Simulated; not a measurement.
# LaPtGe: the cost of one run

Computed with an electronic-structure code (DFT PBE, scalar-relativistic, plane waves, PAW, unless a step's input says otherwise).

1 further run of the same task is left out (it didn't finish). Runs told in other sessions of the task aren't counted.

## Step 1: The system as given

Symmetry: I4_1md, No. 109, tetragonal system. The conventional cell has a = 4.302 Å, b = 4.302 Å, c = 15.153 Å, α = 90.00°, β = 90.00°, γ = 90.00°. Ge (site symmetry 2mm) is surrounded by 3 Pt at 2.50 to 2.51 Å. La (site symmetry 2mm) is surrounded by 6 Ge at 3.27 to 3.36 Å and 6 Pt at 3.29 to 3.31 Å. Pt (site symmetry 2mm) has 3 Ge at 2.50 to 2.51 Å in its first shell of neighbours.

Coordinates:

```cif
data_structure
_symmetry_space_group_name_H-M 'I4_1md'
_symmetry_Int_Tables_number 109
_cell_length_a 4.3019
_cell_length_b 4.3019
_cell_length_c 15.1532
_cell_angle_alpha 90.000
_cell_angle_beta 90.000
_cell_angle_gamma 90.000
_cell_volume 280.44
loop_
_atom_site_label
_atom_site_type_symbol
_atom_site_symmetry_multiplicity
_atom_site_Wyckoff_symbol
_atom_site_fract_x
_atom_site_fract_y
_atom_site_fract_z
_atom_site_occupancy
Ge1 Ge 4 a 0.00000 0.50000 0.91936 1
La1 La 4 a 0.50000 0.00000 0.99942 1
Pt1 Pt 4 a 0.00000 0.50000 0.08521 1
```

This cell comes from an earlier session at PBE: 23.370 Å³/atom at -0.04 GPa, on a 10×10×10 mesh.

The changes: atom 6 (Pt) moved 0.05 Å along z; atom 2 (Ge) moved 0.05 Å along y; strain e6 = -0.01, atoms carried along; strain e5 = -0.02, atoms carried along; all atoms moved at random (σ = 0.03 Å), cell strained at random (1 %); all atoms moved at random (σ = 0.1 Å), cell strained at random (1 %).

## Step 2: Atom 6 (Pt) moved 0.05 Å along z

input.yaml

```yaml
crystal:
  lattice:
    - [-2.1509717314, 2.1509717314, 7.5766130463]
    - [2.1509717314, -2.1509717314, 7.5766130463]
    - [2.1509717314, 2.1509717314, -7.5766130463]
  atoms:
    - { symbol: Ge, position: [0.6693632169, 0.1693632169, 0.5] }
    - { symbol: Ge, position: [0.9193632169, 0.9193632169, 0.0] }
    - { symbol: La, position: [0.2494240917, 0.7494240917, 0.5] }
    - { symbol: La, position: [0.4994240917, 0.4994240917, 0.0] }
    - { symbol: Pt, position: [0.8352116914, 0.3352116914, 0.5] }
    - { symbol: Pt, position: [0.0885113188, 0.0885113188, 0.0] }
basis:
  ecutwfc: 420
  ecutrho_ratio: 4
kpoints:
  mp_grid: { grid: [10, 10, 10] }
hamiltonian:
  xc: pbe
scf:
  occupations: { method: gaussian, width: 0.05 }
output:
  forces: true
  stress: true
  eigenvalues: true
  write_density: true
  write_potential: true
  elf: true
  volumetric_format: npy
```

Command:

```sh
dft run input.yaml --threads 4 --pin off --max-ram 7168MiB --backend cpu --events-out ev --progress --plain --runs-dir out
```

What time and memory should one allow on 4 threads of Intel Xeon 6975P-C (Granite Rapids), shared host?

About 20 s, with a peak of 1.2 GiB.
